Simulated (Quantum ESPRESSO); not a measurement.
# Pd4Au3 in Quantum ESPRESSO: notebook

The runs below take Pd4Au3 through work function, with PBE.

Program: Quantum ESPRESSO 7.5. These are calculated values, not measurements. Logs are shortened: lines on timing, memory, paths and dates and some standing lists are left out, and cuts for length are marked.

### 1 The structure

The cell holds a slab with vacuum, 7 atoms: a = 2.852 Å, b = 2.852 Å, c = 28.836 Å, α = 90.00°, β = 90.00°, γ = 120.00°.

### 2 Work function, PBE

pw.in

```
&CONTROL
  calculation = 'scf'
  prefix = 'pwscf'
  outdir = './tmp'
  pseudo_dir = './pseudo'
  tprnfor = .true.
  disk_io = 'low'
/
&SYSTEM
  ibrav = 0
  celldm(1) = 8
  nat = 7
  ntyp = 2
  ecutwfc = 49
  ecutrho = 197
  nbnd = 82
  occupations = 'smearing'
  smearing = 'fd'
  degauss = 0.00367493
/
&ELECTRONS
  conv_thr = 7d-09
  electron_maxstep = 150
  mixing_beta = 0.3
  mixing_mode = 'local-TF'
/
ATOMIC_SPECIES
Pd   106.4200 Pd.upf
Au   196.9666 Au.upf
CELL_PARAMETERS alat
  0.6737942925824   0.0000000000000   0.0000000000000
 -0.3368971462985   0.5835229743056   0.0000000000000
  0.0000000000000   0.0000000000000   6.8114214451418
ATOMIC_POSITIONS crystal
Pd     0.3333333333    0.6666666667    0.2600952321
Au     0.6666666667    0.3333333333    0.3400634881
Pd     0.0000000000    0.0000000000    0.4200317440
Au     0.3333333333    0.6666666667    0.5000000000
Pd     0.6666666667    0.3333333333    0.5799682560
Au     0.0000000000    0.0000000000    0.6599365119
Pd     0.3333333333    0.6666666667    0.7399047679
K_POINTS automatic
9 9 1 0 0 0
```

pp_density.in

```
&INPUTPP
  prefix = 'pwscf'
  outdir = './tmp'
  filplot = 'density.dat'
  plot_num = 0
/
&PLOT
  nfile = 1
  filepp(1) = 'density.dat'
  iflag = 3
  output_format = 6
  fileout = 'density.cube'
/
```

pp_potential.in

```
&INPUTPP
  prefix = 'pwscf'
  outdir = './tmp'
  filplot = 'potential.dat'
  plot_num = 11
/
&PLOT
  nfile = 1
  filepp(1) = 'potential.dat'
  iflag = 3
  output_format = 6
  fileout = 'potential.cube'
/
```

pp_elf.in

```
&INPUTPP
  prefix = 'pwscf'
  outdir = './tmp'
  filplot = 'elf.dat'
  plot_num = 8
/
&PLOT
  nfile = 1
  filepp(1) = 'elf.dat'
  iflag = 3
  output_format = 6
  fileout = 'elf.cube'
/
```

Potentials or basis: unnamed-code NC SR PBE.

On the command line:

```
> OMP_NUM_THREADS=1 mpirun -n 2 pw.x -nk 2 -in pw.in > pw.out
> OMP_NUM_THREADS=1 mpirun -n 1 pp.x -in pp_density.in > pp_density.out
> OMP_NUM_THREADS=1 mpirun -n 1 pp.x -in pp_potential.in > pp_potential.out
> OMP_NUM_THREADS=1 mpirun -n 1 pp.x -in pp_elf.in > pp_elf.out
```

pw.out:

```text
[... set-up lines left out ...]
     Self-consistent Calculation

     iteration #  1     ecut=    49.00 Ry     beta= 0.30
     Davidson diagonalization with overlap
     ethr =  1.00E-02,  avg # of iterations =  6.6

     negative rho (up, down):  5.377E-03 0.000E+00

     total energy              =   -1971.07016696 Ry
     estimated scf accuracy    <       2.25684421 Ry

     iteration #  2     ecut=    49.00 Ry     beta= 0.30
     Davidson diagonalization with overlap
     ethr =  1.75E-03,  avg # of iterations =  1.1

     negative rho (up, down):  1.175E-02 0.000E+00

     total energy              =   -1970.90631773 Ry
     estimated scf accuracy    <       0.70752387 Ry

     iteration #  3     ecut=    49.00 Ry     beta= 0.30
     Davidson diagonalization with overlap
     ethr =  5.48E-04,  avg # of iterations =  2.8

     negative rho (up, down):  1.129E-02 0.000E+00

     total energy              =   -1971.00848654 Ry
     estimated scf accuracy    <       0.06980876 Ry

     iteration #  4     ecut=    49.00 Ry     beta= 0.30
     Davidson diagonalization with overlap
     ethr =  5.41E-05,  avg # of iterations =  5.2

     negative rho (up, down):  9.813E-03 0.000E+00

     total energy              =   -1971.00104818 Ry
     estimated scf accuracy    <       0.03790265 Ry

     iteration #  5     ecut=    49.00 Ry     beta= 0.30
     Davidson diagonalization with overlap
     ethr =  2.94E-05,  avg # of iterations =  2.2

     negative rho (up, down):  9.445E-03 0.000E+00

     total energy              =   -1971.00385637 Ry
     estimated scf accuracy    <       0.01296697 Ry

     iteration #  6     ecut=    49.00 Ry     beta= 0.30
     Davidson diagonalization with overlap
     ethr =  1.01E-05,  avg # of iterations =  4.5

     negative rho (up, down):  8.663E-03 0.000E+00

     total energy              =   -1971.00459544 Ry
     estimated scf accuracy    <       0.00070803 Ry

     iteration #  7     ecut=    49.00 Ry     beta= 0.30
     Davidson diagonalization with overlap
     ethr =  5.49E-07,  avg # of iterations =  6.1

     negative rho (up, down):  7.708E-03 0.000E+00

     total energy              =   -1971.00454461 Ry
     estimated scf accuracy    <       0.00105939 Ry

     iteration #  8     ecut=    49.00 Ry     beta= 0.30
     Davidson diagonalization with overlap
     ethr =  5.49E-07,  avg # of iterations =  3.4

     negative rho (up, down):  7.217E-03 0.000E+00

     total energy              =   -1971.00454830 Ry
     estimated scf accuracy    <       0.00041309 Ry
[... 10 lines left out ...]
     iteration # 10     ecut=    49.00 Ry     beta= 0.30
     Davidson diagonalization with overlap
     ethr =  2.51E-07,  avg # of iterations =  8.3

     negative rho (up, down):  1.512E-03 0.000E+00

     total energy              =   -1971.00429586 Ry
     estimated scf accuracy    <       0.00012406 Ry

     iteration # 11     ecut=    49.00 Ry     beta= 0.30
     Davidson diagonalization with overlap
     ethr =  9.62E-08,  avg # of iterations =  1.2

     negative rho (up, down):  3.117E-04 0.000E+00

     total energy              =   -1971.00427654 Ry
     estimated scf accuracy    <       0.00001538 Ry

     iteration # 12     ecut=    49.00 Ry     beta= 0.30
     Davidson diagonalization with overlap
     ethr =  1.19E-08,  avg # of iterations =  6.0

     negative rho (up, down):  8.987E-05 0.000E+00

     total energy              =   -1971.00427523 Ry
     estimated scf accuracy    <       0.00000177 Ry

     iteration # 13     ecut=    49.00 Ry     beta= 0.30
     Davidson diagonalization with overlap
     ethr =  1.37E-09,  avg # of iterations =  2.4

     negative rho (up, down):  9.569E-07 0.000E+00

     total energy              =   -1971.00427483 Ry
     estimated scf accuracy    <       0.00000026 Ry

     iteration # 14     ecut=    49.00 Ry     beta= 0.30
     Davidson diagonalization with overlap
     ethr =  2.01E-10,  avg # of iterations =  2.4

     total energy              =   -1971.00427492 Ry
     estimated scf accuracy    <       0.00000010 Ry

     iteration # 15     ecut=    49.00 Ry     beta= 0.30
     Davidson diagonalization with overlap
     ethr =  7.38E-11,  avg # of iterations =  2.0

     End of self-consistent calculation

          k = 0.0000 0.0000 0.0000 (  7825 PWs)   bands (ev):

   -96.5669 -96.4372 -96.4352 -75.3535 -75.3532 -75.0049 -75.0017 -48.0553
   -47.9582 -47.9582 -47.9273 -47.9264 -47.8291 -47.8291 -47.8290 -47.8290
   -41.1997 -41.1974 -41.1006 -41.1006 -41.1005 -41.1005 -40.8183 -40.8183
   -40.8181 -40.8181 -40.7153 -40.7150   0.0900   0.4608   0.7410   2.6256
     2.8801   3.3873   3.6563   4.2794   4.2794   4.4221   4.4221   4.4398
     4.4398   4.8870   5.3328   5.3525   5.3525   5.4323   5.6065   5.6065
     5.8383   5.8383   5.9802   6.3897   6.3897   6.5483   6.6021   6.6021
     6.7956   6.7956   6.8333   6.8333   7.5516   7.5919   7.5919   7.8413
     7.8413   8.1300   8.1300   8.1672   8.1672   9.1767   9.5039  13.3212
    13.7521  14.4693  15.5104  16.0229  17.8401  18.1125  20.5279  20.6105
    23.1225  23.4905

          k = 0.0000 0.1904 0.0000 (  7851 PWs)   bands (ev):

   -96.5680 -96.4381 -96.4363 -75.3536 -75.3526 -75.0044 -75.0017 -48.0519
   -47.9827 -47.9644 -47.9239 -47.9231 -47.8537 -47.8532 -47.8356 -47.8348
   -41.1962 -41.1943 -41.1262 -41.1261 -41.1070 -41.1068 -40.8438 -40.8437
   -40.8246 -40.8244 -40.7120 -40.7117   0.4833   0.8518   1.1329   2.8608
     3.0946   3.5502   3.8595   4.1028   4.2280   4.2446   4.5263   4.6718
     4.6929   4.8700   5.0269   5.1701   5.1980   5.3712   5.5147   5.5996
     5.6066   5.7590   6.2202   6.3174   6.4345   6.5282   6.5795   6.7073
     6.7508   6.9337   6.9535   6.9713   7.0290   7.5853   7.5879   7.6214
     7.8351   8.0488   8.1129   8.1524   8.8611  10.0523  10.6000  13.6037
    14.0528  14.6442  15.7348  16.2563  18.0732  18.3698  20.7578  20.8839
    23.3965  23.7118

          k = 0.0000 0.3808 0.0000 (  7906 PWs)   bands (ev):

   -96.5710 -96.4416 -96.4387 -75.3544 -75.3508 -75.0028 -75.0022 -48.0453
   -48.0428 -47.9796 -47.9174 -47.9164 -47.9137 -47.9136 -47.8506 -47.8502
   -41.1903 -41.1898 -41.1881 -41.1871 -41.1231 -41.1225 -40.9077 -40.9076
   -40.8405 -40.8404 -40.7043 -40.7041   1.4850   1.8084   2.0399   3.2557
     3.3843   3.6257   3.7742   3.9710   4.1074   4.1353   4.1951   4.3751
     5.0646   5.1020   5.2850   5.3634   5.3755   5.4538   5.5334   5.6010
     5.6737   5.7824   6.1190   6.2414   6.3271   6.5537   6.6586   6.7957
     7.0029   7.1089   7.2163   7.3391   7.3744   7.4200   7.5695   7.7972
     7.8741   8.0722   8.1402   8.8677  10.0407  11.4347  12.4709  14.3965
    14.9502  15.2409  16.5359  16.9810  18.7870  19.1198  20.5047  20.8954
    21.5103  21.5865

          k = 0.0000 0.5712 0.0000 (  7914 PWs)   bands (ev):

   -96.5681 -96.4387 -96.4360 -75.3466 -75.3446 -74.9958 -74.9953 -48.1087
   -48.0371 -47.9961 -47.9797 -47.9795 -47.9092 -47.9082 -47.8672 -47.8667
   -41.2616 -41.2610 -41.1791 -41.1783 -41.1407 -41.1404 -40.9789 -40.9788
   -40.8582 -40.8581 -40.6953 -40.6952   2.1250   2.3434   2.4195   2.9870
     3.2236   3.4625   3.5719   3.6754   3.9923   4.6928   4.8846   5.0209
     5.0693   5.2359   5.2790   5.2956   5.4519   5.5234   5.6131   5.9533
     6.1669   6.3104   6.3204   6.3227   6.8087   7.3065   7.3946   7.4181
     7.4689   7.5601   7.6694   7.7064   7.8194   7.9045   8.0033   8.0665
     8.1643   8.2077   8.8298   9.9234  11.3218  12.8424  14.3332  15.6091
    16.2735  16.4145  16.6219  17.0153  17.4689  18.0720  18.3918  19.4550
    19.9159  20.0124

          k = 0.0000 0.7617 0.0000 (  7926 PWs)   bands (ev):

   -96.5668 -96.4373 -96.4349 -75.3424 -75.3410 -74.9928 -74.9905 -48.1528
   -48.0315 -48.0240 -48.0234 -48.0062 -47.9033 -47.9029 -47.8772 -47.8768
   -41.3085 -41.3077 -41.1735 -41.1721 -41.1518 -41.1517 -41.0257 -41.0256
   -40.8694 -40.8693 -40.6894 -40.6892   2.0424   2.2438   2.3159   2.6518
     2.9823   3.2839   3.3023   3.6859   4.1990   4.6064   4.8792   5.0536
     5.1592   5.1813   5.3625   5.3785   5.4443   5.8906   6.2208   6.6666
     6.8261   6.8948   7.0169   7.0427   7.2439   7.2750   7.5926   7.6785
     7.9419   8.0774   8.1761   8.4206   8.4375   8.6745   8.6765   8.7025
     9.2614   9.4979  10.3591  11.1476  12.0723  12.5735  13.7455  14.1295
    14.7843  15.7435  16.0887  17.2944  17.8164  17.9190  18.4910  18.6269
    19.1487  19.6338
[... 45 lines left out ...]
   -96.5716 -96.4408 -96.4405 -75.3488 -75.3429 -74.9980 -74.9934 -48.1517
   -48.0300 -48.0246 -48.0227 -48.0225 -47.9017 -47.9015 -47.8955 -47.8953
   -41.3073 -41.3061 -41.1720 -41.1705 -41.1701 -41.1699 -41.0244 -41.0241
   -40.8878 -40.8875 -40.6879 -40.6875   2.3043   2.5103   2.5889   2.7272
     3.0449   3.3193   3.4010   3.7650   4.2559   4.6155   4.7104   4.7787
     4.9031   5.2410   5.3024   5.5515   5.5977   5.7573   6.0971   6.2437
     6.3504   6.7838   7.1041   7.2204   7.3460   7.4612   7.4846   7.7304
     7.8800   7.9249   8.0752   8.1205   8.2429   8.2893   8.2939  10.1991
    10.7078  11.1283  11.1689  11.5520  11.9676  12.1389  13.6302  14.5111
    15.2677  15.5185  15.8206  17.2323  17.4936  18.6946  18.8156  19.1200
    19.1572  19.2528

          k = 0.3298 0.5712 0.0000 (  7950 PWs)   bands (ev):

   -96.5700 -96.4393 -96.4391 -75.3466 -75.3449 -74.9959 -74.9955 -48.1120
   -48.0334 -48.0312 -47.9829 -47.9828 -47.9050 -47.9049 -47.9021 -47.9019
   -41.2652 -41.2650 -41.1770 -41.1769 -41.1747 -41.1746 -40.9827 -40.9826
   -40.8946 -40.8944 -40.6913 -40.6912   3.0232   3.1903   3.3706   3.4410
     3.5333   3.5372   3.5387   3.5944   3.7052   3.9940   4.1016   4.1675
     4.6255   4.6799   4.7693   5.5380   5.7568   5.9301   6.0996   6.2836
     6.3290   6.3560   6.5696   6.5740   6.8058   6.8293   6.9235   7.2236
     7.2977   7.3462   7.4947   7.8229   7.9008   7.9610   8.2475   8.9646
     9.0735   9.2971  10.5294  11.2502  12.4692  13.8988  15.5189  16.3232
    16.4244  16.5497  16.8315  17.3246  17.4482  17.9603  18.3817  18.7210
    18.9781  19.4226

          k = 0.3298 0.7617 0.0000 (  7996 PWs)   bands (ev):

   -96.5725 -96.4424 -96.4410 -75.3478 -75.3451 -74.9973 -74.9955 -48.1295
   -48.0570 -48.0293 -48.0005 -48.0003 -47.9280 -47.9278 -47.9012 -47.9006
   -41.2831 -41.2822 -41.2050 -41.2048 -41.1706 -41.1700 -41.0003 -41.0002
   -40.9226 -40.9224 -40.6868 -40.6868   2.9785   3.1507   3.2512   3.3495
     3.4010   3.5026   3.6666   3.8776   4.0783   4.2521   4.3074   4.3921
     4.4967   4.7517   4.8870   5.4696   5.7677   6.0309   6.1251   6.2638
     6.3746   6.4629   6.8848   6.9375   6.9554   7.0436   7.2350   7.2547
     7.3942   7.5809   7.6365   7.9011   8.0407   8.0812   8.1664  10.5873
    10.9017  11.3537  12.6225  13.2190  13.5795  13.8404  14.0787  14.6655
    15.7114  16.1446  16.5009  16.6432  17.1767  17.3082  18.3928  18.5354
    18.7747  19.1804

          k = 0.4947 0.8569 0.0000 (  8058 PWs)   bands (ev):

   -96.5782 -96.4475 -96.4475 -75.3519 -75.3519 -75.0018 -75.0017 -48.1018
   -48.1018 -48.0287 -47.9727 -47.9727 -47.9727 -47.9725 -47.9003 -47.9003
   -41.2527 -41.2521 -41.2521 -41.2516 -41.1691 -41.1691 -40.9699 -40.9699
   -40.9696 -40.9696 -40.6858 -40.6854   3.4083   3.4083   3.5996   3.7115
     3.7557   3.7557   3.9843   3.9843   4.0353   4.0887   4.0887   4.1165
     4.1223   4.2788   4.2788   5.9055   6.0432   6.0432   6.5408   6.5408
     6.5722   6.5722   6.6773   6.6773   6.6886   6.7188   7.0178   7.0178
     7.3560   7.5087   7.5087   7.9121   7.9121   7.9452   7.9625  12.2749
    12.4322  12.4322  13.7724  13.8528  13.8528  14.1390  14.1390  14.5130
    15.6106  15.6106  15.8527  16.7170  16.7170  16.7393  17.0554  18.0594
    18.0594  18.6665

     the Fermi energy is     8.4653 ev

!    total energy              =   -1971.00427501 Ry
     estimated scf accuracy    <          6.6E-09 Ry
     smearing contrib. (-TS)   =      -0.00130925 Ry
     internal energy E=F+TS    =   -1971.00296575 Ry

     The total energy is F=E-TS. E is the sum of the following terms:
     one-electron contribution =  -15631.06363357 Ry
     hartree contribution      =    7845.27446397 Ry
     xc contribution           =    -325.31935766 Ry
     ewald contribution        =    6140.10556151 Ry

     convergence has been achieved in  15 iterations

     Forces acting on atoms (cartesian axes, Ry/au):

     atom    1 type  1   force =     0.00000000    0.00000000   -0.00457103
     atom    2 type  2   force =     0.00000000   -0.00000000   -0.00179230
     atom    3 type  1   force =     0.00000000    0.00000000    0.00048873
     atom    4 type  2   force =     0.00000000    0.00000000    0.00000000
     atom    5 type  1   force =     0.00000000    0.00000000   -0.00048873
     atom    6 type  2   force =     0.00000000    0.00000000    0.00179230
     atom    7 type  1   force =    -0.00000000   -0.00000000    0.00457103

     Total force =     0.006978     Total SCF correction =     0.000615

=------------------------------------------------------------------------------=
   JOB DONE.
=------------------------------------------------------------------------------=
```

Wall time 2.2 min (2 MPI ranks of Arm Neoverse V2, shared host); peak memory 0.44 GiB.

These settings aren't checked as converged: the numbers below hold their error.

What came out:

```yaml
Free_energy: -26816.8793 eV
Largest_force: 0.118 eV/Å
Band_gap_on_the_k_mesh: none (metal or under the smearing width)
Work_function_of_the_upper_face: 5.18 eV
Work_function_of_the_lower_face: 5.18 eV
```

Caveat: the cutoff lies well under what these potentials need, so the values aren't converged.

[end of part 1 of 2]
